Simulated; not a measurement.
CdTe, one cell by several methods

```yaml
crystal:
  lattice:
    - [4.63327, 0.00000, 0.00000]
    - [-2.31663, 4.01253, 0.00000]
    - [0.00000, 0.00000, 7.45038]
  atoms:
    - { symbol: Cd, position: [0.33333, 0.66667, 0.00036] }
    - { symbol: Cd, position: [0.66667, 0.33333, 0.50036] }
    - { symbol: Te, position: [0.33333, 0.66667, 0.37464] }
    - { symbol: Te, position: [0.66667, 0.33333, 0.87464] }
```

Atoms are numbered in the order listed.

The cell is the one relaxed in the Materials Project (mp-12779), not relaxed further here; entries there can be hypothetical. The listed cell was then made from it by scaling, straining or moving an atom.

No spin–orbit coupling, which matters for the heavy atoms here.

Methods: DFT, PBE, PAW with the program's default frozen-core files, scalar-relativistic; DFT, PBE, all-electron PAW with datasets made for the crystal, scalar-relativistic; DFT, PBE, all-electron LAPW, scalar-relativistic.

For PAW: a Γ-centred 8×8×4 k mesh, Fermi–Dirac smearing of 0.01 eV, cutoff 420 eV, no spin polarisation. The crystal-made all-electron datasets (AE datasets) take a cutoff of 240 eV at this cell. LAPW targets a basis error of 0.5 meV/atom. The runs share mesh, smearing and spin set-up. Plane-wave (PAW) pressures include the program's estimate of the Pulay term.

Stress and pressure are positive in compression.

Spin–orbit coupling is left out, which moves gradients at and beside heavy atoms by some per cent and at worst by a factor of two.

| quantity | PAW | AE datasets | LAPW |
| --- | --- | --- | --- |
| pressure (GPa) | 1.84 | 1.86 | 1.86 |
| stress xx (GPa) | 1.30 | 1.32 | 1.32 |
| stress zz (GPa) | 2.92 | 2.93 | 2.93 |
| force on Cd1, z (eV/Å) | -0.148 | -0.148 | -0.148 |
| force on Te3, z (eV/Å) | 0.148 | 0.148 | 0.148 |
| band gap (eV) | 0.781 | 0.781 | 0.781 |
| field gradient Vzz at Cd1 (10²¹ V/m²) | -1.20 | -1.21 | – |

PAW's pressure differs from the LAPW value by about 0.01 GPa or less.

Time and hardware: 3 timed runs behind this (inputs of 4 atoms) needed 15 s to 2.1 min of wall time each, on one thread of Arm Neoverse V2. Launch command: `dft run input.yaml --threads 1 --pin off --max-ram 4096MiB --backend cpu --events-out ev --progress --plain --runs-dir out`. The hosts were shared, and the program was a development build.
